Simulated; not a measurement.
Ac under changes of volume

One of the cells (38.201 Å³/atom); the others are scaled copies at fixed shape and fractional positions:

```xyz
1
Lattice="0.0000 2.6731 2.6731 2.6731 0.0000 2.6731 2.6731 2.6731 0.0000" Properties=species:S:1:pos:R:3 pbc="T T T"
Ac    0.0000    0.0000    0.0000
```

```yaml
Program: an electronic-structure code
Functional: LDA
Potentials_or_basis: all-electron LAPW, scalar-relativistic
Cutoff: 114 eV (chosen from the basis error)
Basis_error_allowed: 0.001 eV/atom
k_mesh: 9 × 9 × 9
Occupations: fermi-dirac, width 0.05 eV
Spin: no spin polarisation
```

| volume (Å³/atom) | energy over the lowest point (meV/atom) | pressure (GPa) |
| --- | --- | --- |
| 35.953 | 55.16 | 4.2 |
| 36.702 | 37.26 | 3.4 |
| 37.451 | 23.17 | 2.7 |
| 38.201 | 12.56 | 2.0 |
| 38.950 | ? | ? |
| 39.699 | 0.00 | 0.8 |

**Question.** What does the run at 38.950 Å³/atom give?

**Answer.** Energy over the lowest point 4.94 meV/atom; pressure 1.4 GPa.

Worked out: A Birch-Murnaghan fit of order 3 (a polynomial in V^(-2/3)) to the other rows has no minimum within the range. It gives 4.94 meV/atom at 38.950 Å³/atom, against the run's 4.94, and -dE/dV = 1.3 GPa, against 1.4.

Energies are extrapolated to zero smearing.

Cost: 6 timed runs behind this (LDA single point) took 1.8 to 2.3 s of wall time each (median 2 s), on 2 threads of AMD EPYC 7R43 (Zen 3). Launch command: `dft run input.yaml --threads 2 --pin off --max-ram 6144MiB --backend cpu --events-out ev --progress --plain --runs-dir out`. The hosts were shared, and the program was a development build.
